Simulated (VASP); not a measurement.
# MgS (P6_3mc) in VASP: notebook

Runs on MgS. Level: PBE. Tasks: single point.

Everything below comes from runs of VASP 6.6.1. Logs are shortened: lines on timing, memory, paths and dates and some standing lists are left out, and cuts for length are marked.

## 1. The structure

The structure is hexagonal, space group P6_3mc (No. 186). The conventional cell has a = 4.055 Å, b = 4.055 Å, c = 6.491 Å, α = 90.00°, β = 90.00°, γ = 120.00°. Mg (site symmetry 3m) has 4 S at 2.47 Å as nearest neighbours. Around S (site symmetry 3m) lie 4 Mg at 2.47 Å.

The cell comes from a database or a generator and needn't be the stable form of this composition.

## 2. Single point, PBE

File INCAR:

```
SYSTEM = MgS
ALGO     = Fast           ! electronic algorithm
EDIFF    = 1E-6           ! SCF threshold, eV
ENCUT    = 520            ! plane-wave cutoff, eV
GGA      = PE             ! functional
ISIF     = 2              ! what is computed and relaxed
ISMEAR   = 0              ! smearing method
LASPH    = .TRUE.         ! aspherical terms in the spheres
LCHARG   = .FALSE.        ! write CHGCAR
LREAL    = .FALSE.        ! projectors in reciprocal space
LWAVE    = .FALSE.        ! write WAVECAR
NBANDS   = 16             ! bands
NELM     = 100            ! most SCF steps
PREC     = Accurate       ! precision mode
SIGMA    = 0.02           ! smearing width, eV
```

File KPOINTS:

```
k-points
0
G
  6 6 4
  0 0 0
```

File POSCAR:

```
MgS
1.0
    4.0546560487      0.0000000000      0.0000000000
   -2.0273280244      3.5114351418      0.0000000000
    0.0000000000      0.0000000000      6.4907642878
Mg S
2 2
Direct
    0.6666666667      0.3333333333      0.4970164499
    0.3333333333      0.6666666667      0.9970164499
    0.3333333333      0.6666666667      0.3779825501
    0.6666666667      0.3333333333      0.8779825501
```

Potentials or basis: VASP PAW PBE potentials, release 64 (Mg, S).

Command:

```console
$ cat potpaw_PBE.64/Mg/POTCAR potpaw_PBE.64/S/POTCAR > POTCAR
$ mpirun -np 1 vasp_std > vasp.out
```

OUTCAR:

```text
SYSTEM = MgS
   EDIFF = 1E-6
   ENCUT = 520
   GGA = PE
   ISIF = 2
   ISMEAR = 0
   LASPH = .TRUE.
   LREAL = .FALSE.
   NELM = 100
   PREC = Accurate

 ion  position               nearest neighbor table
   1  0.667  0.333  0.497-   3 2.47   3 2.47   3 2.47   4 2.47
   2  0.333  0.667  0.997-   4 2.47   4 2.47   4 2.47   3 2.47
   3  0.333  0.667  0.378-   1 2.47   1 2.47   1 2.47   2 2.47
   4  0.667  0.333  0.878-   2 2.47   2 2.47   2 2.47   1 2.47

  LATTYP: Found a hexagonal cell.
 ALAT       =     4.0546560487
 C/A-ratio  =     1.6008174824

  Lattice vectors:

 A1 = (   4.0546560487,   0.0000000000,   0.0000000000)
 A2 = (  -2.0273280244,   3.5114351418,   0.0000000000)
 A3 = (   0.0000000000,   0.0000000000,   6.4907642878)

Analysis of symmetry for initial positions (statically):
=====================================================================
 Subroutine PRICEL returns:
 Original cell was already a primitive cell.

 Routine SETGRP: Setting up the symmetry group for a
 hexagonal supercell.

 Subroutine GETGRP returns: Found 12 space group operations
 (whereof  6 operations were pure point group operations)
 out of a pool of 24 trial point group operations.

The static configuration has the point symmetry C_3v.
 The point group associated with its full space group is C_6v.

Analysis of symmetry for dynamics (positions and initial velocities):
=====================================================================
 Subroutine PRICEL returns:
 Original cell was already a primitive cell.

 Routine SETGRP: Setting up the symmetry group for a
 hexagonal supercell.

 Subroutine GETGRP returns: Found 12 space group operations
 (whereof  6 operations were pure point group operations)
 out of a pool of 24 trial point group operations.

The dynamic configuration has the point symmetry C_3v.
 The point group associated with its full space group is C_6v.

 Subroutine INISYM returns: Found 12 space group operations
 (whereof  6 operations are pure point group operations),
 and found     1 'primitive' translations

----------------------------------------------------------------------------------------
[... 83 lines left out ...]
 SYSTEM =  MgS
   PREC   = accura    normal or accurate (medium, high low for compatibility)
   ISTART =      0    job   : 0-new  1-cont  2-samecut
   ICHARG =      2    charge: 1-file 2-atom 10-const
   ISPIN  =      1    spin polarized calculation?
   LNONCOLLINEAR =      F non collinear calculations
   LSORBIT =      F    spin-orbit coupling
   LASPH  =      T    aspherical Exc in radial PAW
   ENCUT  =  520.0 eV  38.22 Ry    6.18 a.u.   7.54  7.54 12.07*2*pi/ulx,y,z
   NELM   =    100;   NELMIN=  2; NELMDL= -5     # of ELM steps
   EDIFF  = 0.1E-05   stopping-criterion for ELM
   LREAL  =      F    real-space projection
[... 7 lines left out ...]
   TEBEG  =    0.0;   TEEND  =   0.0 temperature during run
   PSTRESS=    0.0 pullay stress
   NELECT =      16.0000    total number of electrons
   NUPDOWN=      -1.0000    fix difference up-down
   EMIN   =  10.00;   EMAX   =-10.00  energy-range for DOS
   EFERMI =   0.00;   METHOD = LEGACY
   ISMEAR =     0;   SIGMA  =   0.02  broadening in eV -4-tet -1-fermi 0-gaus
   EFERMI_NEDOS =   21; number of points for ismear=-14 and -15
   IALGO  =     68    algorithm
   IMIX   =      4    mixing-type and parameters
     AMIX     =   0.40;   BMIX     =  1.00
     AMIX_MAG =   1.60;   BMIX_MAG =  1.00
  volume/ion in A,a.u.               =      23.10       155.91
  Fermi-wavevector in a.u.,A,eV,Ry     =   0.912438  1.724258 11.327434  0.832543
  Thomas-Fermi vector in A             =   2.036834
   LORBIT       =      0    0 simple, 1 ext, 2 COOP (PROOUT), +10 PAW based schemes
   GGA     = PE    functional components
   LHFCALC =     F    Hartree Fock is set to
   AEXX    =    0.0000 exact exchange contribution
   IVDW    =     0    specifies the selected vdW correction
   LEPSILON=     F    determine dielectric tensor
   LRPA    =     F    only Hartree local field effects (RPA)
 non-spin polarized calculation
 RMM-DIIS sequential band-by-band and
 Gauss-broadening in eV      SIGMA  =   0.02
  energy-cutoff  :      520.00
  volume of cell :       92.41
 maximum number of plane-waves:      2504
   NGX = 15   NGY = 15   NGZ = 25

 number of electron      16.0000002 magnetization

 Free energy of the ion-electron system (eV)
  ---------------------------------------------------
  ext. energy  EPLUGINS =         0.00000000
  ---------------------------------------------------
  free energy    TOTEN  =       -16.98022241 eV

  energy without entropy =      -16.98022241  energy(sigma->0) =      -16.98022241

 E-fermi :   1.1561     XC(G=0):  -8.3106

 val. band max:        1.0471498029   @ k =   0.0000   0.0000   0.0000
 cond. band min:       4.4171323807   @ k =   0.0000   0.0000   0.0000
 fundamental gap:      3.3699825777
 Fermi energy:         1.1560761413

 k-point     1 :       0.0000    0.0000    0.0000
  band No.  band energies     occupation
      1     -10.2678      2.00000
      2      -9.5741      2.00000
      3      -2.0897      2.00000
      4       0.5284      2.00000
      5       0.5284      2.00000
      6       0.9324      2.00000
[... 376 lines left out ...]
      3      -1.6675      2.00000
      4      -1.6675      2.00000
      5      -0.8621      2.00000
      6      -0.8621      2.00000
[... 8 lines left out ...]
     15      10.3542      0.00000
     16      10.3542      0.00000

------------------------ aborting loop because EDIFF is reached ----------------------------------------

  FORCE on cell =-STRESS in cart. coord.  units (eV):
  Direction    XX          YY          ZZ          XY          YZ          ZX
  --------------------------------------------------------------------------------------
  -------------------------------------------------------------------------------------
  Total       -0.0889922     -0.0889922     -0.0811920      0.0000000     -0.0000000      0.0000000
  in kB       -1.5428651     -1.5428651     -1.4076324      0.0000000     -0.0000000      0.0000000
  external PRESSURE =      -1.4977875 kB  Pullay stress =       0.0000000 kB

 VOLUME and BASIS-vectors are now :
 -----------------------------------------------------------------------------
  energy-cutoff  :      520.00
  volume of cell :       92.41
      direct lattice vectors                 reciprocal lattice vectors
     4.054656049  0.000000000  0.000000000     0.246630044  0.142391922  0.000000000
    -2.027328024  3.511435142  0.000000000     0.000000000  0.284783845  0.000000000
     0.000000000  0.000000000  6.490764288     0.000000000  0.000000000  0.154065062

 POSITION                                       TOTAL-FORCE (eV/Angst)
 -----------------------------------------------------------------------------------
      2.02733      1.17048      3.22602        -0.000000     -0.000000      0.000844
     -0.00000      2.34096      6.47140         0.000000      0.000000      0.000844
     -0.00000      2.34096      2.45340         0.000000      0.000000     -0.000844
      2.02733      1.17048      5.69878        -0.000000      0.000000     -0.000844
 -----------------------------------------------------------------------------------
    total drift:                               -0.000000      0.000000     -0.000176

  FREE ENERGIE OF THE ION-ELECTRON SYSTEM (eV)
  ---------------------------------------------------
  free  energy   TOTEN  =       -16.9802224060 eV

  energy  without entropy=      -16.9802224060  energy(sigma->0) =      -16.98022241
```

OSZICAR:

```text
N       E                     dE             d eps       ncg     rms          rms(c)
DAV:   1     0.624109063020E+02    0.62411E+02   -0.57905E+03   672   0.796E+02
DAV:   2    -0.119679477611E+02   -0.74379E+02   -0.67892E+02   992   0.137E+02
DAV:   3    -0.179315387672E+02   -0.59636E+01   -0.59403E+01   920   0.421E+01
DAV:   4    -0.180030754805E+02   -0.71537E-01   -0.71526E-01   800   0.569E+00
DAV:   5    -0.180044159586E+02   -0.13405E-02   -0.13405E-02   904   0.788E-01    0.567E+00
RMM:   6    -0.170228370096E+02    0.98158E+00   -0.14395E+00   674   0.480E+00    0.436E+00
RMM:   7    -0.169661844066E+02    0.56653E-01   -0.64154E-01   678   0.341E+00    0.317E+00
RMM:   8    -0.169950484909E+02   -0.28864E-01   -0.89708E-02   673   0.157E+00    0.182E+00
RMM:   9    -0.169794951608E+02    0.15553E-01   -0.25275E-02   734   0.716E-01    0.415E-01
RMM:  10    -0.169804695647E+02   -0.97440E-03   -0.11449E-02   795   0.510E-01    0.348E-01
RMM:  11    -0.169802745235E+02    0.19504E-03   -0.72216E-04   783   0.179E-01    0.146E-01
RMM:  12    -0.169802364546E+02    0.38069E-04   -0.17894E-04   861   0.895E-02    0.801E-02
RMM:  13    -0.169802224251E+02    0.14029E-04   -0.79317E-05   787   0.522E-02    0.134E-02
RMM:  14    -0.169802224060E+02    0.19088E-07   -0.94259E-06   831   0.210E-02
   1 F= -.16980222E+02 E0= -.16980222E+02  d E =-.102776E-16
```

It took 25 s on 1 thread of Intel Xeon Platinum 8259CL at 2.50GHz (Skylake/Cascade Lake), shared host; peak memory 0.2 GiB.

Results:

| Item | Value |
| --- | --- |
| Free energy | -16.9802 eV |
| Pressure | -0.1 GPa |
| Band gap on the k mesh | 3.37 eV, direct |

## 3. Single point, PBE

File INCAR:

```
SYSTEM = MgS
ALGO = Normal
EDIFF = 1E-6
ENCUT = 520
GGA = PE
ISIF = 2
ISMEAR = 0
LASPH = .True.
LCHARG = .True.
LELF = .True.
LREAL = .False.
LVHAR = .True.
LWAVE = .False.
NBANDS = 16
NELM = 100
PREC = Accurate
SIGMA = 0.02
```

File KPOINTS:

```
k-points
0
Gamma
  6 6 4
  0 0 0
```

POSCAR is that of step 2.

Potentials or basis: VASP PAW PBE potentials, release 64 (Mg, S).

Command:

```console
$ cat potpaw_PBE.64/Mg/POTCAR potpaw_PBE.64/S/POTCAR > POTCAR
$ mpirun -np 1 vasp_std > vasp.out
```

It took 25 s on 1 thread of Intel Xeon Platinum 8259CL at 2.50GHz (Skylake/Cascade Lake), shared host; peak memory 0.2 GiB.

Results (log left out):

| Property | Result |
| --- | --- |
| Free energy | -16.9802 eV |
| Pressure | -0.1 GPa |
| Band gap on the k mesh | 3.37 eV, direct |

Levels at points of the mesh, in eV from the valence-band top:
```
           k point  band 6  band 7  band 8  band 9  band 10  band 11
(0.00, 0.00, 0.00)   -0.11   -0.11    0.00    3.37     4.66     7.49
(0.50, 0.00, 0.00)   -1.17   -0.89   -0.43    4.76     5.21     5.75
(0.00, 0.00, 0.50)   -0.32   -0.32   -0.32    4.85     4.85     7.55
(0.50, 0.00, 0.50)   -0.84   -0.77   -0.77    4.65     4.65     6.28
```
